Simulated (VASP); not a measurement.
# SnS2 (Berndtite-2T) (P-3m1) in VASP: a series of runs

Runs on SnS2 (Berndtite-2T). Level: PBE. Tasks: single point.

Program: VASP 6.6.1. These are calculated values, not measurements. Logs are shortened: lines on timing, memory, paths and dates and some standing lists are left out, and cuts for length are marked.

## (1) The structure

It takes space group P-3m1 (No. 164, trigonal). The conventional cell has a = 3.639 Å, b = 3.639 Å, c = 5.868 Å, α = 90.00°, β = 90.00°, γ = 120.00°. Sn (site symmetry -3m) is surrounded by 6 S at 2.56 Å. S (site symmetry 3m) is surrounded by 3 Sn at 2.56 Å.

## (2) Single point, PBE, spin-orbit coupling, no magnetisation

Input file INCAR:

```
SYSTEM = SnS2
ALGO     = Normal         ! electronic algorithm
EDIFF    = 1E-7           ! SCF threshold, eV
ENCUT    = 750            ! plane-wave cutoff, eV
GGA      = PE             ! functional
GGA_COMPAT= .FALSE.      
ISIF     = 2              ! what is computed and relaxed
ISMEAR   = 0              ! smearing method
LASPH    = .TRUE.         ! aspherical terms in the spheres
LCHARG   = .FALSE.        ! write CHGCAR
LORBIT   = 11             ! projections on sites
LREAL    = .FALSE.        ! projectors in reciprocal space
LSORBIT  = .TRUE.         ! spin-orbit coupling
LWAVE    = .FALSE.        ! write WAVECAR
MAGMOM   = 0 0 0 0 0 0 0 0 0 ! initial moments
NBANDS   = 42             ! bands
NELM     = 100            ! most SCF steps
PREC     = Accurate       ! precision mode
SIGMA    = 0.02           ! smearing width, eV
```

Input file KPOINTS:

```
k-points
0
G
  9 9 5
  0 0 0
```

Input file POSCAR:

```
SnS2
1.0
    3.6390000000      0.0000000000      0.0000000000
   -1.8195000000      3.1514664444      0.0000000000
    0.0000000000      0.0000000000      5.8680000000
Sn S
1 2
Direct
    0.0000000000      0.0000000000      0.0000000000
    0.6666666667      0.3333333333      0.7500000000
    0.3333333333      0.6666666667      0.2500000000
```

Potentials or basis: VASP PAW PBE potentials, release 64 (Sn_d, S).

Command:

```sh
$ cat potpaw_PBE.64/Sn_d/POTCAR potpaw_PBE.64/S/POTCAR > POTCAR
$ mpirun -np 1 vasp_ncl > vasp.out
```

OUTCAR:

```text
SYSTEM = SnS2
   EDIFF = 1E-7
   ENCUT = 750
   GGA = PE
   ISIF = 2
   ISMEAR = 0
   LASPH = .TRUE.
   LORBIT = 11
   LREAL = .FALSE.
   LSORBIT = .TRUE.
   NELM = 100
   PREC = Accurate

 Found     50 irreducible k-points:

 Following reciprocal coordinates:
            Coordinates               Weight
  0.000000  0.000000  0.000000      1.000000
  0.111111  0.000000  0.000000      6.000000
  0.222222  0.000000  0.000000      6.000000
  0.333333  0.000000  0.000000      6.000000
  0.444444  0.000000  0.000000      6.000000
  0.111111  0.111111  0.000000      6.000000
   k-points           NKPTS =     50   k-points in BZ     NKDIM =     50   number of bands    NBANDS=     42
   number of dos      NEDOS =    301   number of ions     NIONS =      3
   total plane-waves  NPLWV =  69984
   dimension x,y,z NGX =    36 NGY =   36 NGZ =   54
   dimension x,y,z NGXF=    72 NGYF=   72 NGZF=  108
   ions per type =               1   2
   NGX,Y,Z   is equivalent  to a cutoff of  16.45, 16.45, 15.30 a.u.
   NGXF,Y,Z  is equivalent  to a cutoff of  32.89, 32.89, 30.60 a.u.
 SYSTEM =  SnS2
   PREC   = accura    normal or accurate (medium, high low for compatibility)
   ISTART =      0    job   : 0-new  1-cont  2-samecut
   ICHARG =      2    charge: 1-file 2-atom 10-const
   ISPIN  =      1    spin polarized calculation?
   LNONCOLLINEAR =      T non collinear calculations
   LSORBIT =      T    spin-orbit coupling
   LASPH  =      T    aspherical Exc in radial PAW
   ENCUT  =  750.0 eV  55.12 Ry    7.42 a.u.   8.13  8.13 13.10*2*pi/ulx,y,z
   NELM   =    100;   NELMIN=  2; NELMDL= -5     # of ELM steps
   EDIFF  = 0.1E-06   stopping-criterion for ELM
   LREAL  =      F    real-space projection
   EDIFFG = 0.1E-05   stopping-criterion for IOM
   NSW    =      0    number of steps for IOM
   IBRION =     -1    ionic relax: 0-MD 1-quasi-New 2-CG
   NFREE  =      0    steps in history (QN), initial steepest desc. (CG)
   ISIF   =      2    stress and relaxation
   ISYM   =      2    0-nonsym 1-usesym 2-fastsym
   POTIM  = 0.5000    time-step for ionic-motion
   TEBEG  =    0.0;   TEEND  =   0.0 temperature during run
   PSTRESS=    0.0 pullay stress
   NELECT =      26.0000    total number of electrons
   NUPDOWN=      -1.0000    fix difference up-down
   EMIN   =  10.00;   EMAX   =-10.00  energy-range for DOS
   EFERMI =   0.00;   METHOD = LEGACY
   ISMEAR =     0;   SIGMA  =   0.02  broadening in eV -4-tet -1-fermi 0-gaus
   EFERMI_NEDOS =   21; number of points for ismear=-14 and -15
   IALGO  =     38    algorithm
   IMIX   =      4    mixing-type and parameters
     AMIX     =   0.40;   BMIX     =  1.00
     AMIX_MAG =   1.60;   BMIX_MAG =  1.00
  volume/ion in A,a.u.               =      22.43       151.38
[... 295 lines left out ...]
  in kB       42.9095717     42.9095717     39.6435904     -0.0000000      0.0000000      0.0000000
  external PRESSURE =      41.8209112 kB  Pullay stress =       0.0000000 kB

 VOLUME and BASIS-vectors are now :
 -----------------------------------------------------------------------------
  energy-cutoff  :      750.00
  volume of cell :       67.30
      direct lattice vectors                 reciprocal lattice vectors
     3.639000000  0.000000000  0.000000000     0.274800769  0.158656298  0.000000000
    -1.819500000  3.151466444  0.000000000     0.000000000  0.317312596  0.000000000
     0.000000000  0.000000000  5.868000000     0.000000000  0.000000000  0.170415815

 POSITION                                       TOTAL-FORCE (eV/Angst)
 -----------------------------------------------------------------------------------
      0.00000      0.00000      0.00000         0.000000      0.000000      0.000000
      1.81950      1.05049      4.40100        -0.000000      0.000000     -0.239663
     -0.00000      2.10098      1.46700         0.000000     -0.000000      0.239663
 -----------------------------------------------------------------------------------
    total drift:                               -0.000000     -0.000000     -0.000000

  FREE ENERGIE OF THE ION-ELECTRON SYSTEM (eV)
  ---------------------------------------------------
  free  energy   TOTEN  =       -13.1844443138 eV

  energy  without entropy=      -13.1844443138  energy(sigma->0) =      -13.18444431

 Spin-Orbit-Coupling matrix elements

 Ion:    1  E_soc:     -0.0864395
 l=   1
     0.0000000    -0.0084082    -0.0084523
    -0.0084082     0.0000000    -0.0084082
    -0.0084523    -0.0084082     0.0000000
 l=   2
     0.0000000    -0.0011912     0.0000000    -0.0011912    -0.0048135
    -0.0011912     0.0000000    -0.0035966    -0.0011795    -0.0011912
     0.0000000    -0.0035966     0.0000000    -0.0035966     0.0000000
    -0.0011912    -0.0011795    -0.0035966     0.0000000    -0.0011912
    -0.0048135    -0.0011912     0.0000000    -0.0011912     0.0000000
 l=   3
     0.0000000     0.0000000     0.0000000     0.0000000     0.0000000     0.0000000     0.0000000
     0.0000000     0.0000000     0.0000000     0.0000000     0.0000000     0.0000000     0.0000000
     0.0000000     0.0000000     0.0000000     0.0000000     0.0000000     0.0000000     0.0000000
     0.0000000     0.0000000     0.0000000     0.0000000     0.0000000     0.0000000     0.0000000
[... 29 lines left out ...]
 l=   2
     0.0000000     0.0000000     0.0000000     0.0000000     0.0000000
     0.0000000     0.0000000     0.0000000     0.0000000     0.0000000
     0.0000000     0.0000000     0.0000000     0.0000000     0.0000000
     0.0000000     0.0000000     0.0000000     0.0000000     0.0000000
     0.0000000     0.0000000     0.0000000     0.0000000     0.0000000
 l=   3
     0.0000000     0.0000000     0.0000000     0.0000000     0.0000000     0.0000000     0.0000000
     0.0000000     0.0000000     0.0000000     0.0000000     0.0000000     0.0000000     0.0000000
     0.0000000     0.0000000     0.0000000     0.0000000     0.0000000     0.0000000     0.0000000
     0.0000000     0.0000000     0.0000000     0.0000000     0.0000000     0.0000000     0.0000000
     0.0000000     0.0000000     0.0000000     0.0000000     0.0000000     0.0000000     0.0000000
     0.0000000     0.0000000     0.0000000     0.0000000     0.0000000     0.0000000     0.0000000
     0.0000000     0.0000000     0.0000000     0.0000000     0.0000000     0.0000000     0.0000000

 total charge

# of ion       s       p       d       tot
------------------------------------------
    1        1.018   1.058  10.153  12.228
    2        1.366   2.345   0.000   3.710
    3        1.366   2.345   0.000   3.710
--------------------------------------------------
tot          3.749   5.748  10.153  19.649

 magnetization (x)

# of ion       s       p       d       tot
------------------------------------------
    1        0.000   0.000   0.000   0.000
    2        0.000   0.000   0.000   0.000
    3       -0.000  -0.000   0.000  -0.000
--------------------------------------------------
tot         -0.000   0.000   0.000  -0.000

 magnetization (y)

# of ion       s       p       d       tot
------------------------------------------
    1        0.000   0.000  -0.000  -0.000
    2        0.000  -0.000   0.000  -0.000
    3        0.000   0.000   0.000   0.000
--------------------------------------------------
tot          0.000  -0.000  -0.000  -0.000

 magnetization (z)

# of ion       s       p       d       tot
------------------------------------------
    1        0.000   0.000   0.000   0.000
    2        0.000   0.000   0.000   0.000
    3        0.000   0.000   0.000   0.000
--------------------------------------------------
tot          0.000   0.000   0.000   0.000
```

OSZICAR:

```text
N       E                     dE             d eps       ncg     rms          rms(c)
DAV:   1     0.304611471268E+03    0.30461E+03   -0.14023E+04  4608   0.192E+03
DAV:   2     0.406786735564E+02   -0.26393E+03   -0.24627E+03  4208   0.555E+02
DAV:   3    -0.102999897615E+02   -0.50979E+02   -0.49058E+02  4814   0.175E+02
DAV:   4    -0.135893549598E+02   -0.32894E+01   -0.32615E+01  5262   0.467E+01
DAV:   5    -0.136846893877E+02   -0.95334E-01   -0.95253E-01  5624   0.816E+00    0.901E+00
DAV:   6    -0.132090025543E+02    0.47569E+00   -0.57949E-01  6116   0.100E+01    0.625E+00
DAV:   7    -0.131850550522E+02    0.23948E-01   -0.29972E-01  5532   0.345E+00    0.217E+00
DAV:   8    -0.131840368338E+02    0.10182E-02   -0.25646E-02  6026   0.162E+00    0.101E+00
DAV:   9    -0.131843589320E+02   -0.32210E-03   -0.26563E-03  5360   0.352E-01    0.296E-01
DAV:  10    -0.131844013018E+02   -0.42370E-04   -0.45942E-04  6010   0.224E-01    0.115E-01
DAV:  11    -0.131844213776E+02   -0.20076E-04   -0.20577E-04  4924   0.853E-02    0.378E-02
DAV:  12    -0.131844436180E+02   -0.22240E-04   -0.27857E-05  4618   0.422E-02    0.252E-02
DAV:  13    -0.131844436063E+02    0.11643E-07   -0.16201E-06  6158   0.150E-02    0.116E-02
DAV:  14    -0.131844440318E+02   -0.42550E-06   -0.39880E-07  4772   0.538E-03    0.509E-03
DAV:  15    -0.131844442726E+02   -0.24074E-06   -0.37946E-07  4168   0.502E-03    0.204E-03
DAV:  16    -0.131844443138E+02   -0.41218E-07   -0.22521E-08  3568   0.120E-03
   1 F= -.13184444E+02 E0= -.13184444E+02  d E =-.174033E-28  mag=    -0.0000     0.0000     0.0000
```

stdout:

```text
POSCAR found type information on POSCAR SnS
 POSCAR found :  2 types and       3 ions
 scaLAPACK will be used
 LDA part: xc-table for (Slater+PW92), standard interpolation
 POSCAR, INCAR and KPOINTS ok, starting setup
 FFT: planning ... GRIDC
 FFT: planning ... GRID_SOFT
 FFT: planning ... GRID
 WAVECAR not read
 entering main loop
```

Wall time 6.8 min (1 thread of AMD EPYC 9R45 (Zen 5), shared host); peak memory 0.68 GiB.

The run converged, but some of its settings lie outside the range that counts as converged, so its numbers aren't taken as properties of the crystal.

What came out:

```
Free energy                                           : -13.1844 eV
Pressure                                              : 4.2 GPa
Largest force                                         : 0.240 eV/Å
Valence electrons inside the program's atomic spheres : Sn 12.23; S 3.71
```

Caveat: this functional lacks dispersion, which binds the layers, so the pressure and a relaxed spacing across them are unreliable.

## (3) Single point, PBE, spin-orbit coupling, no magnetisation

INCAR: that of step 2 with these lines changed.

```diff
@@ -3,3 +3,3 @@
 EDIFF    = 1E-7           ! SCF threshold, eV
-ENCUT    = 750            ! plane-wave cutoff, eV
+ENCUT    = 280            ! plane-wave cutoff, eV
 GGA      = PE             ! functional
```

Input file KPOINTS:

```
k-points
0
G
  4 4 2
  0 0 0
```

POSCAR is that of step 2.

Potentials or basis: VASP PAW PBE potentials, release 64 (Sn_d, S).

Command:

```sh
$ cat potpaw_PBE.64/Sn_d/POTCAR potpaw_PBE.64/S/POTCAR > POTCAR
$ mpirun -np 1 vasp_ncl > vasp.out
```

Run time: 17 s. Hardware: 1 thread of AMD EPYC 9R45 (Zen 5), shared host; peak memory 0.15 GiB.

These settings aren't checked as converged: the numbers below hold their error.

Results:

| Quantity | Value |
| --- | --- |
| Free energy | -13.1047 eV |
| Largest force | 0.216 eV/Å |
| Valence electrons inside the program's atomic spheres | Sn 12.22; S 3.73 |

Caveat: the k mesh is coarse (spacing up to 0.54 Å⁻¹), so the values aren't converged; the cutoff is under 1.25 times the usual one of these potentials, so pressure, stress and relaxed cells hold a basis-set (Pulay) error; this functional lacks dispersion, which binds the layers, so the pressure and a relaxed spacing across them are unreliable.
